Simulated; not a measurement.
**BaAs2Ru2: the effect of target pressure**

Crystal: BaAs2Ru2.

```
Ba Ru As
1.0
    -2.08560    2.08560    6.21246
     2.08560   -2.08560    6.21246
     2.08560    2.08560   -6.21246
Ba Ru As
1 2 2
Direct
  0.00000 0.00000 0.00000
  0.25000 0.75000 0.50000
  0.75000 0.25000 0.50000
  0.34863 0.34863 0.00000
  0.65137 0.65137 0.00000
```

The cell is a database's computed one.

Alike in all runs:

```yaml
Program: an electronic-structure code
Task: relaxation of cell and atoms
Functional: PBEsol
Potentials_or_basis: built-in PAW
Cutoff: "420 eV (not typed: the program's choice for these potentials)"
k_mesh: 9 × 9 × 9
Occupations: fermi-dirac, width 0.05 eV
Spin: no spin polarisation
```

Each run relaxes the cell or the atoms first.

| target pressure | relaxed volume (Å³/atom) |
| --- | --- |
| 0 GPa | 20.69 |
| 2 GPa | ? |
| 5 GPa | 19.57 |
| 10 GPa | 18.70 |
| 20 GPa | 17.27 |
| 30 GPa | 16.37 |

What does the run with target pressure 2 GPa give?

Relaxed volume 20.20 Å³/atom.

Worked out: In Murnaghan's law V^(-B') rises as a straight line in P. The other rows fit best with B' = 3.9, V0 = 20.72 Å³/atom and B0 = 77 GPa, which gives 20.21 Å³/atom at 2 GPa, against the run's 20.20.

Caveats: the plane-wave basis is chosen anew once the cell has moved, so the energies of steps on either side of that aren't comparable; the PAW data sets come from PBE, with cores solved anew for the run's functional, which leaves a small shift of forces and pressure; the volume moved by over 15 % (some runs).

Timing: 6 timed runs behind this (PBEsol cell relaxation; inputs of 5 atoms) took 2.1 to 2.8 min of wall time each (median 2.4 min), on one thread of Intel Xeon at 2.3 GHz. Launch command: `dft run input.yaml --threads 1 --pin off --max-ram 3584MiB --backend cpu --events-out ev --progress --plain --runs-dir out`. The hosts were shared with other jobs. The program was a development build.
